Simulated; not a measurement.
# YHg: biaxial strain in the a-b plane

The task here is to estimate one member of a computed series from the others.

Method: DFT r2SCAN, scalar-relativistic, plane waves, PAW.

2 further runs of the same task are left out: 2 set aside as unsound or not needed.

## Starting point

It takes space group Pm-3m (No. 221, cubic). Conventional cell: a = 3.705 Å, b = 3.705 Å, c = 3.705 Å, α = 90.00°, β = 90.00°, γ = 90.00°. Around Y (site symmetry m-3m) lie 8 Hg at 3.21 Å. Hg (site symmetry m-3m) is surrounded by 8 Y at 3.21 Å.

Structure file:

```xyz
2
Lattice="3.7046 0.0000 0.0000 0.0000 3.7046 0.0000 0.0000 0.0000 3.7046" Properties=species:S:1:pos:R:3 pbc="T T T"
Y     1.8523    1.8523    1.8523
Hg    0.0000    0.0000    0.0000
```

This cell was relaxed beforehand with the same method: volume 25.42 Å³/atom, gap on the mesh none (metal).

The unstrained cell comes from an earlier run at this level (2 atoms, E(σ→0) -17688.7467 eV, gap none (metal)).

The first run:

input.yaml reads:

```yaml
crystal:
  lattice:
    - [3.6305010723, 0.0, 0.0]
    - [0.0, 3.6305010723, 0.0]
    - [0.0, 0.0, 3.7490480461]
  atoms:
    - { symbol: "Y", position: [0.5, 0.5, 0.5] }
    - { symbol: Hg, position: [0.0, 0.0, 0.0] }
basis:
  ecutwfc: 500
kpoints:
  mp_grid: { grid: [14, 14, 14] }
hamiltonian:
  xc: r2scan
scf:
  occupations: { method: gaussian, width: 0.1 }
output:
  forces: true
  stress: true
  eigenvalues: true
relax:
  adjacent_minimum: "off"
  f_tol: 0.008
  max_steps: 40
  cell: { stress_tol: 0.015, fix: [a, b, gamma] }
```

On the command line:

```sh
> dft run input.yaml --threads 1 --pin off --max-ram 2560MiB --backend cpu --events-out ev --progress --plain --runs-dir out
```

Among the steps run: Strain -2.0 %; The cell strained by +2.0 %; The cell strained by -4.0 %; The cell strained by +4.0 %; At -6.0 %; The cell strained by +6.0 %.

One table of the session follows, with a row left open; its other results are not shown here.

Lengths are those of the vectors of the cell that was run; stresses in GPa:

```
strain (%)  ΔE (meV/atom)  a (Å)  b (Å)  c (Å)
      -6.0           45.4  3.482  3.482  4.049
      -4.0           21.7  3.556  3.556  3.907
      -2.0            5.7  3.631  3.631  3.796
      +0.0            0.0  3.705  3.705  3.705
      +2.0              ?      ?      ?      ?
      +4.0           24.8  3.853  3.853  3.553
      +6.0           53.6  3.927  3.927  3.488
```

Q: Estimate the row for strain (%) = +2.0 from the others.

Worked estimate for «ΔE (meV/atom)». A straight line through the neighbours (0.0, 0.0) and (4.0, 24.8) gives 0.0 + (24.8 − 0.0) × (2.0 − 0.0) / (4.0 − 0.0) = 12.4; a parabola fitted to 4 rows on both sides gives 6.6.

**Answer.** ΔE (meV/atom): 6.2; a (Å): 3.779; b (Å): 3.779; c (Å): 3.628. In «ΔE (meV/atom)» the line misses by +6.2 and the parabola by +0.4.

ΔE is over the unstrained cell. Stress in GPa, positive in compression, on the Cartesian axes of the input. 

Wall times with 2 atoms in the input: r2SCAN single point, 15 s; r2SCAN cell relaxation (7 runs), 46 s to 3.4 min each. They ran on one thread of Arm Neoverse V1 or Arm Neoverse V2. This isn't a like-for-like benchmark. The hosts were shared with other jobs. The program was a development build.
